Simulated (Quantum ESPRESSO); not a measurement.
**NiPt in Quantum ESPRESSO: the effect of Hubbard term**

The system is NiPt.

```
Pt Ni
1.0
     2.70994    0.00000    0.00000
     0.00000    2.70994    0.00000
     0.00000    0.00000    3.57832
Pt Ni
1 1
Direct
  0.00000 0.00000 0.00000
  0.50000 0.50000 0.50000
```

The cell comes from a database or a generator and needn't be the stable form of this composition.

Alike in all runs:

```yaml
Program: Quantum ESPRESSO 7.5
Task: single point
Functional: PBEsol
Potentials_or_basis: GBRV 1.5 PBEsol
Cutoff: 612 eV
Density_cutoff: 4898 eV
k_mesh: 8 × 8 × 7
Occupations: fermi-dirac, width 0.05 eV
Spin: collinear spin, ferromagnetic start
Starting_moments: "[0.0, 1.0] μB"
Hubbard_projectors: ortho-atomic
Mixing_beta: 0.3
Most_SCF_iterations: 120
SCF_threshold: 4e-10 Ry
```

**Question.** One run gave: pressure 9.3 GPa; moment 1.53 μB. Which Hubbard term did it use?
A. Ni d U = 5 eV, Pt d U = 5 eV
B. Ni d U = 6 eV, Pt d U = 6 eV
C. Ni d U = 2 eV, Pt d U = 2 eV
D. Ni d U = 3 eV, Pt d U = 3 eV
E. Ni d U = 8 eV, Pt d U = 8 eV

**Answer.** A.

```csv
Hubbard term,pressure (GPa),moment (μB)
none,-5.9,1.11
"Ni d U = 1 eV, Pt d U = 1 eV",-4.7,1.17
"Ni d U = 2 eV, Pt d U = 2 eV",-2.7,1.22
"Ni d U = 3 eV, Pt d U = 3 eV",0.5,1.29
"Ni d U = 4 eV, Pt d U = 4 eV",5.1,1.43
"Ni d U = 5 eV, Pt d U = 5 eV",9.3,1.53
"Ni d U = 6 eV, Pt d U = 6 eV",13.1,1.59
"Ni d U = 8 eV, Pt d U = 8 eV",21.2,1.74
```

Caveats: the U is typed as a test and isn't derived for this compound (some runs).

Wall-clock times with 2 atoms in the input: PBEsol+U single point (7 runs), 33 to 38 s each; PBEsol single point, 38 s. They ran on 2 MPI ranks of AMD EPYC 7R43 (Zen 3). Launch command: `OMP_NUM_THREADS=1 mpirun -n 2 pw.x -nk 2 -in pw.in > pw.out`. This isn't a like-for-like benchmark. The hosts were shared with other jobs.
